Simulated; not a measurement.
# CuSe2: a single-point run

The task is a single point on CuSe2 that gives the gradients at the nuclei.

Program: an electronic-structure code. Level of theory: DFT, PBE, plane-wave PAW, default files, scalar-relativistic, frozen cores. These are calculated values, not measurements.

## (1) Starting point

It takes space group Pa-3 (No. 205, cubic). The conventional cell has a = 6.134 Å, b = 6.134 Å, c = 6.134 Å, α = 90.00°, β = 90.00°, γ = 90.00°. Around Cu (site symmetry -3) lie 6 Se at 2.58 Å. Se (site symmetry 3) has 1 Se at 2.33 Å and 3 Cu at 2.58 Å as nearest neighbours.

Coordinates:

```
CELL_PARAMETERS angstrom
6.13432 0.00000 0.00000
0.00000 6.13432 0.00000
0.00000 0.00000 6.13432
ATOMIC_POSITIONS crystal
Cu 0.00000 0.00000 0.00000
Cu 0.50000 0.00000 0.50000
Cu 0.50000 0.50000 0.00000
Cu 0.00000 0.50000 0.50000
Se 0.39031 0.39031 0.39031
Se 0.10969 0.60969 0.89031
Se 0.89031 0.10969 0.60969
Se 0.60969 0.89031 0.10969
Se 0.60969 0.60969 0.60969
Se 0.89031 0.39031 0.10969
Se 0.10969 0.89031 0.39031
Se 0.39031 0.10969 0.89031
```

## (2) The run

Contents of input.yaml:

```yaml
crystal:
  lattice:
    - [6.1343199168, 0.0, 0.0]
    - [0.0, 6.1343199168, 0.0]
    - [0.0, 0.0, 6.1343199168]
  atoms:
    - { symbol: Cu, position: [0.0, 0.0, 0.0] }
    - { symbol: Cu, position: [0.5, 0.0, 0.5] }
    - { symbol: Cu, position: [0.5, 0.5, 0.0] }
    - { symbol: Cu, position: [0.0, 0.5, 0.5] }
    - { symbol: Se, position: [0.39030787, 0.39030787, 0.39030787] }
    - { symbol: Se, position: [0.10969213, 0.60969213, 0.89030787] }
    - { symbol: Se, position: [0.89030787, 0.10969213, 0.60969213] }
    - { symbol: Se, position: [0.60969213, 0.89030787, 0.10969213] }
    - { symbol: Se, position: [0.60969213, 0.60969213, 0.60969213] }
    - { symbol: Se, position: [0.89030787, 0.39030787, 0.10969213] }
    - { symbol: Se, position: [0.10969213, 0.89030787, 0.39030787] }
    - { symbol: Se, position: [0.39030787, 0.10969213, 0.89030787] }
kpoints:
  mp_grid: { grid: [6, 6, 6] }
scf:
  occupations: { method: fermi_dirac, width: 0.05 }
  max_iter: 60
hamiltonian:
  xc: pbe
  pseudopotentials: { kind: paw, frozen_core: stored }
output:
  forces: true
  stress: true
  populations: true
  efg: { quadrupole_moments_barn: { Cu: -0.22 } }
basis:
  ecutrho_ratio: 2
```

On the command line:

```console
$ dft run input.yaml --threads 1 --pin off --max-ram 3072MiB --backend cpu --events-out ev --progress --plain --runs-dir out
```

What happens when this is run?

The run converged and reported no error, with warnings (cutoff below recommended). Its log warns: «basis.ecutrho_ratio = 2 (ecutrho = 840 eV) is below the records' recommended 1680 eV»

In the input, basis.ecutrho_ratio is 2. The density grid can't hold the products of the orbitals.

Run again and compare: delete basis.ecutrho_ratio (the default then holds).

Time and hardware: of two timed runs behind this (inputs of 12 atoms), the shorter took 19 s of wall time and the longer 45 s, on one thread of Intel Xeon 6975P-C (Granite Rapids). The hosts were shared, so the times are rough. The program was a development build.
